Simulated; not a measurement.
Runs of the program on InP. Symmetry: P6_3mc, No. 186, hexagonal system. The conventional cell has a = 4.168 Å, b = 4.168 Å, c = 6.840 Å, α = 90.00°, β = 90.00°, γ = 120.00°. In (site symmetry 3m) is surrounded by 4 P at 2.55 to 2.56 Å. P (site symmetry 3m) has 4 In at 2.55 to 2.56 Å as nearest neighbours. Measurements of this composition are mostly on another form, of space group No. 216.

```tsv
task	level	spin	cell	k mesh	cutoff (eV)	smearing	points for each segment of the path	gap on the mesh (eV)	pressure (GPa)	relaxed volume (Å³/atom)
single point	PBE	off	as given	13 × 13 × 7	420	fermi-dirac 0.05 eV	-	0.66	(b)	-
single point	PBE	off	as given	7 × 7 × 4	500	fermi-dirac 0.05 eV	-	0.66	1.7	-
relaxation of cell and atoms	r2SCAN+D3(BJ)	off	relaxed	7 × 7 × 4	500	fermi-dirac 0.05 eV	-	(c)	0.0	25.41
phonons	LDA	off	as given	6 × 6 × 4	420	fixed	-	0.42	-	-
relaxation of cell and atoms	RPBE+D3(BJ)	off	relaxed	7 × 7 × 4	420	fermi-dirac 0.05 eV	-	1.38	0.0	(a)
band structure	PBEsol	SOC, no magnetisation	as given	7 × 7 × 4	420	fermi-dirac 0.05 eV	14	0.53	-1.0	-
```

Alike in all rows: potentials or basis built-in PAW.

Q: Fill in the values left out.

A: (a) 23.28; (b) 1.8; (c) 1.18.

Caveats: spin-orbit coupling is left out, which moves the levels of the heavy elements (some runs); odd divisions of the mesh miss points on the zone boundary, where band edges often lie, so the gap on the mesh can be too wide (some runs); the PAW data sets come from PBE, with cores solved anew for the run's functional, which leaves a small shift of forces and pressure (some runs); the plane-wave basis is chosen anew once the cell has moved, so the energies of steps on either side of that aren't comparable (some runs); the dispersion damping was fitted for another functional or another form of the correction (some runs).

A k mesh can miss the band edges, and rows without SOC leave out spin-orbit coupling on In.

Wall time of the runs: PBE single point (2 runs, 4 atoms), 3.6 to 8.7 s each; RPBE+D3(BJ) cell relaxation (4 atoms), 14 s; r2SCAN+D3(BJ) cell relaxation (4 atoms), 24 s; PBEsol band structure with spin-orbit coupling (4 atoms), 63 s; LDA phonon run, 2 min. They ran on 2 threads of Arm Neoverse V1. Launch command: `dft run input.yaml --threads 2 --pin off --max-ram 5120MiB --backend cpu --events-out ev --progress --plain --runs-dir out`. This isn't a like-for-like benchmark. The hosts were shared, so the times are rough. The program was a development build.
